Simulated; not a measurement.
## KIO3: what changed settings do

The reference input for the program (plane-wave DFT with PAW):

```yaml
crystal:
  lattice:
    - [3.1016178955, 1.7907199269, 2.6214584419]
    - [-3.1016178955, 1.7907199269, 2.6214584419]
    - [0.0, -3.5814398538, 2.6214584419]
  atoms:
    - { symbol: K, position: [0.00833647, 0.00833647, 0.00833647] }
    - { symbol: I, position: [0.50685166, 0.50685166, 0.50685166] }
    - { symbol: O, position: [0.54541625, 0.54541625, 0.09908368] }
    - { symbol: O, position: [0.09908368, 0.54541625, 0.54541625] }
    - { symbol: O, position: [0.54541625, 0.09908368, 0.54541625] }
basis:
  ecutwfc: 420
kpoints:
  mp_grid: { grid: [3, 3, 3] }
hamiltonian:
  xc: pbe
scf:
  occupations: { method: gaussian, width: 0.1 }
output:
  forces: true
  stress: true
  eigenvalues: true
```

Command:

```bash
dft run input.yaml --threads 1 --pin off --max-ram 1331MiB --backend cpu --events-out ev --progress --plain --runs-dir out
```

The run converges in 7 SCF iterations on 6 irreducible k-points: pressure 4.13 GPa, largest force 1.064 eV/Å, gap on the sampled k-points 4.22 eV.

The inputs are trials, many of them unsound on purpose. Their numbers show the effect of the settings and aren't properties of the material. Each trial's input is given as a difference from the reference's; energies are extrapolated to zero smearing where there is one, and pressure is positive in compression.

Question: Trial 1:

```diff
 basis:
-  ecutwfc: 420
+  ecutwfc: 230
+  precision: f64
 hamiltonian:
+  dispersion: d3bj
 scf:
+  mixing: { beta: 0.42 }
+  initial_density: { chi_scale: 0, normalization: atom }
+  max_iter: 30
+  convergence: { dr2_threshold: "1e-8 eV" }
```

What happens?

Answer: The run converges in 9 SCF iterations on 6 irreducible k-points: pressure 6.08 GPa (unreliable at so low a cutoff), largest force 1.934 eV/Å (unreliable too), gap on the sampled k-points 4.21 eV. It warns that the cutoff lies under the recommended one, 420 eV for these potentials; that the SCF threshold is loose for the stress.

Wall time of the runs with 5 atoms in the input: PBE+D3(BJ) single point, 2.8 s; PBE single point, 3.1 s. They ran on one thread (processor not recorded). The times give a sense of scale, and aren't a controlled comparison. The program was a development build.
